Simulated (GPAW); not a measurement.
Crystal: TiNi.

```
Ni Ti
1.0
     2.98807    0.00000    0.00000
     0.00000    2.98807    0.00000
     0.00000    0.00000    2.98807
Ni Ti
1 1
Cartesian
  0.0000 0.0000 0.0000
  1.4940 1.4940 1.4940
```

The cell comes from a database or a generator and needn't be the stable form of this composition.

```yaml
Program: GPAW 26.7.0
Task: relaxation of cell and atoms
Functional: PBEsol
Dispersion: D4
Potentials_or_basis: PAW data sets generated in the run's folder for this functional
Cutoff: 600 eV
Basis: pw
k_mesh: 9 × 9 × 9
Occupations: fermi-dirac, width 0.05 eV
Spin: collinear spin, ferromagnetic start
Starting_moments: "[1.0, 1.0] μB"
```

At the start: pressure -4.5 GPa; volume 13.34 Å³/atom.

Problem. Where does the relaxation end?

Solution. Over 3 steps the energy falls by 3.9 meV/atom and the volume is 12.99 Å³/atom (-2.7 %); space group Pm-3m (No. 221, to 0.05 Å); moment 0.00 μB per cell.

The path:
```csv
step,energy change (eV),largest force (eV/Å),pressure (GPa),volume (Å³)
1,0.0000,0.0000,-4.55,26.68
2,-0.0046,0.0000,-3.20,26.46
3,-0.0078,0.0000,0.11,25.97
```

Final structure:
```yaml
crystal:
  lattice:
    - [2.96140, 0.00000, 0.00000]
    - [0.00000, 2.96140, 0.00000]
    - [0.00000, 0.00000, 2.96140]
  atoms:
    - { symbol: Ni, position: [0.00000, 0.00000, 0.00000] }
    - { symbol: Ti, position: [0.50000, 0.50000, 0.50000] }
```

Caveat: each step starts from the last one's moments, so a moment once lost doesn't come back; the stock nickel data set gives pressures a few GPa off other programs; the real-space grid changes only in steps as the cell moves; pairwise dispersion overbinds metals, which lowers pressure and volume.

The PBEsol+D4 cell relaxation behind this (2 atoms in its input) took 2 min of wall time on one thread of Arm Neoverse V2. The host was shared with other jobs.
